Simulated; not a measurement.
Single points with PBE, PAW, spin-restricted, at the geometries given.

Question: Which of them gave these results: no gap, pressure -3.4 GPa, largest force 0.37 eV/Å, largest positive Bader charge +1.71 e?
A.
ZrSiS (420 eV, 9×9×4 mesh on the cell that ran, as a rule the primitive one, fermi-dirac 0.1 eV)
Space group P4/nmm:1 (No. 129). a = 3.593 Å, b = 3.593 Å, c = 8.167 Å, α = 90.00°, β = 90.00°, γ = 90.00°
```
atom  site  symmetry       x       y       z
   S    2c       4mm  0.0000  0.5000  0.6220
  Si    2a      -4m2  0.0000  0.0000  0.0000
  Zr    2c       4mm  0.0000  0.5000  0.2725
```
B.
CaIn2P2 (420 eV, 7×7×2 mesh on the cell that ran, as a rule the primitive one, fermi-dirac 0.0448 eV)
```cif
data_structure
_symmetry_space_group_name_H-M 'P6_3/mmc'
_symmetry_Int_Tables_number 194
_cell_length_a 4.0610
_cell_length_b 4.0610
_cell_length_c 17.5006
_cell_angle_alpha 90.000
_cell_angle_beta 90.000
_cell_angle_gamma 120.000
_cell_volume 249.95
loop_
_atom_site_label
_atom_site_type_symbol
_atom_site_symmetry_multiplicity
_atom_site_Wyckoff_symbol
_atom_site_fract_x
_atom_site_fract_y
_atom_site_fract_z
_atom_site_occupancy
Ca1 Ca 2 a 0.00000 0.00000 0.00000 1
In1 In 4 f 0.66667 0.33333 0.17155 1
P1 P 4 f 0.33333 0.66667 0.10706 1
```
C.
BeBr2 (420 eV, 5×5×5 mesh on the cell that ran, as a rule the primitive one, fermi-dirac 0.1 eV)
```cif
data_structure
_symmetry_space_group_name_H-M 'Ibam'
_symmetry_Int_Tables_number 72
_cell_length_a 5.5761
_cell_length_b 10.4183
_cell_length_c 5.5501
_cell_angle_alpha 90.000
_cell_angle_beta 90.000
_cell_angle_gamma 90.000
_cell_volume 322.42
loop_
_atom_site_label
_atom_site_type_symbol
_atom_site_symmetry_multiplicity
_atom_site_Wyckoff_symbol
_atom_site_fract_x
_atom_site_fract_y
_atom_site_fract_z
_atom_site_occupancy
Br1 Br 8 j 0.21420 0.11501 0.50000 1
Be1 Be 4 a 0.00000 0.00000 0.75000 1
```

Answer: A. The others gave CaIn2P2: gap 0.47 eV, 1.1 GPa; BeBr2: gap 5.34 eV, 1.2 GPa.

Origins: CaIn2P2, a known structure type with other elements, at an estimated volume; BeBr2, a database entry at a rescaled volume; ZrSiS, a database entry at a rescaled volume. Caveats for one or more cells: an odd or shifted mesh can miss the band edges, so this level's true gap may be smaller.

Time and hardware: 3 timed runs behind this (inputs of 6 to 10 atoms) took 79 s to 1.8 min of wall time each, on one thread of Intel Xeon Platinum 8375C (Ice Lake), where recorded. Launch command of the longest: `dft run input.yaml --threads 1 --pin off --max-ram 2560MiB --backend cpu --events-out ev --progress --plain --runs-dir out`. Some hosts were shared, so the times are rough. The program was a development build.
